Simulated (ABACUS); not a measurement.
Ni3Pt under changes of volume

One of the cells (11.904 Å³/atom); the others are scaled copies at fixed shape and fractional positions:

```xyz
4
Lattice="3.6246 0.0000 0.0000 0.0000 3.6246 0.0000 0.0000 0.0000 3.6246" Properties=species:S:1:pos:R:3 pbc="T T T"
Pt    0.0000    0.0000    0.0000
Ni    1.8123    1.8123    0.0000
Ni    0.0000    1.8123    1.8123
Ni    1.8123    0.0000    1.8123
```

The cell comes from a database or a generator and needn't be the stable form of this composition.

```yaml
Program: ABACUS 3.10.1
Functional: PBEsol
Potentials_or_basis: PseudoDojo NC SR 0.4.1 PBEsol standard
Cutoff: 1333 eV
Density_cutoff: 5333 eV
Basis: plane waves
k_mesh: 7 × 7 × 7
Occupations: fermi-dirac, width 0.05 eV
Spin: collinear spin, ferromagnetic start
Starting_moments: "[0.0, 1.0, 1.0, 1.0] μB"
```

```csv
volume (Å³/atom),energy over the lowest point (meV/atom),pressure (GPa),moment (μB per cell)
11.190,?,?,?
11.428,2.67,4.6,2.04
11.666,0.00,-0.6,2.07
11.904,4.58,-5.1,2.12
12.143,15.49,-9.1,2.19
12.381,65.69,-14.3,0.00
12.619,89.70,-17.4,0.00
```

Task: What does the run at 11.190 Å³/atom give?

Result: Energy over the lowest point 13.58 meV/atom; pressure 10.4 GPa; moment 2.01 μB per cell.

The energies don't lie on one smooth curve, so no fit is given. The run at 12.381 Å³/atom lies farthest off, from a change of basis, grid or state.

Energies are extrapolated to zero smearing.

Cost: 7 timed runs behind this (PBEsol equation of state; inputs of 4 atoms) took 41 to 49 s of wall time each (median 45 s), on 4 MPI ranks of Intel Xeon 6975P-C (Granite Rapids). Launch command: `OMP_NUM_THREADS=1 mpirun -np 4 abacus > log`. The hosts were shared, so the times are rough.
